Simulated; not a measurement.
A relaxation computed with an electronic-structure code, from input to last step.

```yaml
crystal:
  lattice:
    - [0.0, 2.9555, 2.9555]
    - [2.9555, 0.0, 2.9555]
    - [2.9555, 2.9555, 0.0]
  atoms:
    - { symbol: Ga, position: [0.25, 0.25, 0.25] }
    - { symbol: Ga, position: [0.75, 0.75, 0.75] }
    - { symbol: Pt, position: [0.0, 0.0, 0.0] }
basis:
  ecutwfc: 420
kpoints:
  mp_grid: { grid: [12, 12, 12] }
hamiltonian:
  xc: pbesol
scf:
  occupations: { method: gaussian, width: 0.1 }
output:
  forces: true
  stress: true
  eigenvalues: true
  write_density: true
  write_potential: true
  elf: true
  volumetric_format: npy
relax:
  adjacent_minimum: "off"
  f_tol: 0.005
  max_steps: 80
  cell: { stress_tol: 0.05 }
```

```bash
dft run input.yaml --threads 1 --pin off --max-ram 2560MiB --backend cpu --events-out ev --progress --plain --runs-dir out
```

Computed with DFT PBEsol, scalar-relativistic, plane waves, PAW.

Of 4 frames 3 are shown, positions in Å and forces in eV/Å; the SCF threshold varies from step to step. Steps run on the plane waves of an earlier cell, with a Pulay correction in the pressure. The basis is chosen afresh for the last frame, the zero of the energies, and at times for earlier ones too; energy and pressure step there, also at an unchanged geometry.

```xyz
3
Lattice="0.0000 2.9555 2.9555 2.9555 0.0000 2.9555 2.9555 2.9555 0.0000" Properties=species:S:1:pos:R:3:forces:R:3 pbc="T T T" step=1 free_energy_over_end_meV_per_atom=0.13 pressure_GPa=0.57
Ga    1.4777    1.4777    1.4777    0.0000    0.0000    0.0000
Ga    4.4333    4.4333    4.4333    0.0000    0.0000    0.0000
Pt    0.0000    0.0000    0.0000    0.0000    0.0000    0.0000
3
Lattice="0.0000 2.9609 2.9609 2.9609 0.0000 2.9609 2.9609 2.9609 0.0000" Properties=species:S:1:pos:R:3:forces:R:3 pbc="T T T" step=2 free_energy_over_end_meV_per_atom=0.05 pressure_GPa=-0.16
Ga    1.4805    1.4805    1.4805    0.0000    0.0000    0.0000
Ga    4.4414    4.4414    4.4414    0.0000    0.0000    0.0000
Pt    0.0000    0.0000    0.0000    0.0000    0.0000    0.0000
3
Lattice="0.0000 2.9597 2.9597 2.9597 0.0000 2.9597 2.9597 2.9597 0.0000" Properties=species:S:1:pos:R:3:forces:R:3 pbc="T T T" step=4 free_energy_over_end_meV_per_atom=0.00 pressure_GPa=0.00
Ga    1.4799    1.4799    1.4799    0.0000    0.0000    0.0000
Ga    4.4396    4.4396    4.4396    0.0000    0.0000    0.0000
Pt    0.0000    0.0000    0.0000    0.0000    0.0000    0.0000
```

Time: 21 s on 1 thread of Arm Neoverse V1, with other jobs on the host, peak memory 0.37 GiB.

Spin–orbit coupling is left out, which can shift energies with elements as heavy as these.